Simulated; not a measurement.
Crystal: CuPt.

```xyz
2
Lattice="1.3623 0.7865 4.2445 -1.3623 0.7865 4.2445 0.0000 -1.5730 4.2445" Properties=species:S:1:pos:R:3 pbc="T T T"
Pt    0.0000    0.0000    6.3667
Cu    0.0000    0.0000    0.0000
```

The cell comes from a database or a generator and needn't be the stable form of this composition.

```yaml
Program: an electronic-structure code
Task: single point
Functional: PBEsol
Potentials_or_basis: all-electron LAPW, scalar-relativistic
Cutoff: 288 eV (chosen from the basis error)
Basis_error_allowed: 0.001 eV/atom
k_mesh: 11 × 11 × 11
Occupations: fermi-dirac, width 0.05 eV
Spin: no spin polarisation
```

On this cell: pressure -3.9 GPa; largest force under 0.003 eV/Å; band gap on the k mesh none (metal or under the smearing width).

The same run follows on a disturbed copy (atoms moved at random, drawn with an rms of 0.05 Å):

```xyz
2
Lattice="1.3623 0.7865 4.2445 -1.3623 0.7865 4.2445 0.0000 -1.5730 4.2445" Properties=species:S:1:pos:R:3 pbc="T T T"
Pt    0.0001    0.0220    6.3434
Cu    0.0141   -0.0345   -0.0321
```

Q: What changes?

A: The energy (extrapolated to zero smearing) moves by +2.1 meV/atom; pressure -3.8 GPa; largest force 0.159 eV/Å; band gap on the k mesh none (metal or under the smearing width).

Forces on the atoms (eV/Å):
```
Pt   0.031 -0.127 -0.089
Cu  -0.031  0.127  0.089
```

Stress tensor (GPa, compression positive):
```
-4.04  0.01  0.04
 0.01 -4.00  0.14
 0.04  0.14 -3.39
```

Timing: of two timed runs behind this (PBEsol single point; inputs of 2 atoms), the shorter took 65 s of wall time and the longer 7.7 min, on one thread of Arm Neoverse V1. Launch command: `dft run input.yaml --threads 1 --pin off --max-ram 3072MiB --backend cpu --events-out ev --progress --plain --runs-dir out`. The hosts were shared with other jobs. The program was a development build.
